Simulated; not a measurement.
Input of a run:

File input.yaml:

```yaml
crystal:
  lattice:
    - [3.6801875022, 0.0, 0.0]
    - [-1.8400937511, 3.1871358676, 0.0]
    - [0.0, 0.0, 6.02366704]
  atoms:
    - { symbol: As, position: [0.3333333333, 0.6666666667, 0.25] }
    - { symbol: As, position: [0.6666666667, 0.3333333333, 0.75] }
    - { symbol: Ti, position: [0.0, 0.0, 0.0] }
    - { symbol: Ti, position: [0.0, 0.0, 0.5] }
hamiltonian:
  xc: pbe
  pseudopotentials: { kind: paw }
kpoints:
  mp_grid: { grid: [8, 8, 5] }
scf:
  occupations: { method: gaussian, width: 0.019 }
output:
  forces: true
  stress: true
  eigenvalues: true
  write_density: true
  write_potential: true
  elf: true
  volumetric_format: npy
```

Potentials or basis: built-in PAW.

Run with:

```bash
$ dft run input.yaml --threads 2 --pin off --max-ram 5632MiB --backend cpu --events-out ev --progress --plain --runs-dir out
```

(1) What does it give for the band gap on the k mesh?

(2) Estimate the pressure.

## Answers

(1) none (metal or under the smearing width).

(2) 1.1 GPa.
